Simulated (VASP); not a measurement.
# CdSnAs2 under changes of volume

One of the cells (28.040 Å³/atom); the others are scaled copies at fixed shape and fractional positions:

```
CELL_PARAMETERS angstrom
-3.05732 3.05732 5.99966
3.05732 -3.05732 5.99966
3.05732 3.05732 -5.99966
ATOMIC_POSITIONS crystal
Sn 0.50000 0.50000 0.00000
Sn 0.25000 0.75000 0.50000
Cd 0.75000 0.25000 0.50000
Cd 0.00000 0.00000 0.00000
As 0.87500 0.37645 0.00145
As 0.12645 0.12500 0.50145
As 0.37500 0.87355 0.99855
As 0.62355 0.62500 0.49855
```

The cell is a database's computed one.

| Quantity | Value |
| --- | --- |
| Program | VASP 6.6.1 |
| Functional | PBEsol |
| Potentials or basis | VASP PAW PBE potentials, release 64 (Sn_d, Cd, As) |
| Cutoff | 520 eV |
| k mesh | 6 × 6 × 6 |
| Occupations | gaussian, width 0.02 eV |
| Spin | no spin polarisation |

| volume (Å³/atom) | energy over the lowest point (meV/atom) | pressure (GPa) | largest force (eV/Å) |
| --- | --- | --- | --- |
| 26.918 | ? | ? | ? |
| 27.479 | 2.10 | 1.2 | 0.023 |
| 28.040 | 0.00 | 0.0 | 0.002 |
| 28.601 | 1.78 | -1.0 | 0.025 |
| 29.162 | 7.01 | -2.0 | 0.047 |

Problem. What does the run at 26.918 Å³/atom give?

Solution. Energy over the lowest point 8.55 meV/atom; pressure 2.5 GPa; largest force 0.049 eV/Å.

Worked out: A Birch-Murnaghan fit of order 2 (a polynomial in V^(-2/3)) to the other rows has its minimum at 28.05 Å³/atom with B0 = V·E''(V) = 55 GPa at fixed shape and positions, which overstates the stiffness. It gives 8.44 meV/atom at 26.918 Å³/atom, against the run's 8.55, and -dE/dV = 2.5 GPa, against 2.5.

Energies are extrapolated to zero smearing.

Caveats: the PAW data sets were made with another functional, which shifts forces and pressure a little.

Time and hardware: 5 timed runs behind this (PBEsol equation of state; inputs of 8 atoms) needed 81 to 87 s of wall time each (median 83 s), on 4 MPI ranks of AMD EPYC 9R45 (Zen 5). Launch command: `mpirun -np 4 vasp_std > vasp.out`. The hosts were shared with other jobs.
